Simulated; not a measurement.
**Compressing KZnAs: a fit and a missing row**

KZnAs, P6_3/mmc, a = 4.263 Å, c = 10.408 Å. The structure is a COD entry; whether it is the stable form wasn't checked. The program: PBE, PAW, 420 eV, Γ-centred 12×12×4 mesh on 6 atoms, Gaussian smearing 0.02 eV; no spin polarisation. Shape and atoms are relaxed at each volume; pressure is positive in compression.

| V (Å³/atom) | P (GPa) |
| --- | --- |
| 24.027 | ? |
| 24.846 | 3.15 |
| 25.665 | 1.95 |
| 26.484 | 0.92 |
| 27.303 | 0.02 |
| 28.123 | -0.74 |
| 28.942 | -1.39 |
| 30.034 | -2.12 |

Q: Take V0 = 27.303 Å³/atom, count pressures from its P0 = 0.02 GPa, fit the third-order Birch–Murnaghan form to the other rows, and predict the missing pressure.

A: With the Eulerian strain f = ½[(V0/V)^(2/3) − 1] and y = (P − P0)/[3f(1 + 2f)^(5/2)], the form is the line y = B0 + 1.5 B0 (B0′ − 4) f. Rows (f, y): 0.03244, 27.48; 0.02105, 27.57; 0.01026, 27.79; -0.00977, 27.24; -0.01906, 27.18; -0.03079, 27.16. Means f = 0.0006883, y = 27.403; Σ(Δf)² = 0.003005, ΣΔfΔy = 0.02331; the slope is their ratio. y = 27.40 + 7.757 f GPa, so B0 = 27.4 GPa and B0′ = 4 + 2 × (7.757)/(3 × 27.40) = 4.19. At V = 24.027, f = 0.04447, y = 27.745 and P = 4.60 GPa. The run gave 4.55 GPa, so the fit is 0.05 GPa too high, a small miss on the scale of the series.

Wall-clock times with 6 atoms in the input, where recorded: PBE fixed-volume relaxation (7 runs), 50 to 76 s each; PBE cell relaxation, 68 s. They ran on one thread (processor not recorded). Launch command: `dft run input.yaml --threads 1 --pin off --max-ram 2560MiB --backend cpu --events-out ev --progress --plain --runs-dir out`. Each time covers all that its run computed. The program was a development build.
